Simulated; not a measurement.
A run of the program:

Contents of input.yaml:

```yaml
crystal:
  lattice:
    - [3.7285259174, 0.0, 0.0]
    - [-1.8642629587, 3.2289981632, 0.0]
    - [0.0, 0.0, 5.89412876]
  atoms:
    - { symbol: Gd, position: [0.3333333333, 0.6666666667, 0.24787675], spin: 7.0 }
    - { symbol: Gd, position: [0.6666666667, 0.3333333333, 0.75212325], spin: 7.0 }
    - { symbol: O, position: [0.3333333333, 0.6666666667, 0.64568913] }
    - { symbol: O, position: [0.6666666667, 0.3333333333, 0.35431087] }
    - { symbol: O, position: [0.0, 0.0, 0.0] }
hamiltonian:
  xc: lda
  pseudopotentials: { kind: paw }
magnetization:
  spin_polarized: true
kpoints:
  mp_grid: { grid: [8, 8, 5] }
scf:
  occupations: { method: fermi_dirac, width: 0.05 }
output:
  forces: true
  stress: true
  eigenvalues: true
relax:
  f_tol: 0.01
  max_steps: 40
  cell: { stress_tol: 0.05 }
```

Potentials or basis: built-in PAW.

Launch:

```sh
$ dft run input.yaml --threads 2 --pin off --max-ram 5632MiB --backend cpu --events-out ev --progress --plain --runs-dir out
```

Hardware: 2 threads of Intel(R) Xeon(R) Processor @ 2.70GHz, on a shared host.

Q: Estimate the wall time of this run.

A: Run time: 100 s on 2 threads of Intel(R) Xeon(R) Processor @ 2.70GHz, with other jobs on the host, peak memory 0.51 GiB. Counts: scf iterations 71, plane waves 1315, k points 40, bands 41, ion steps 9.
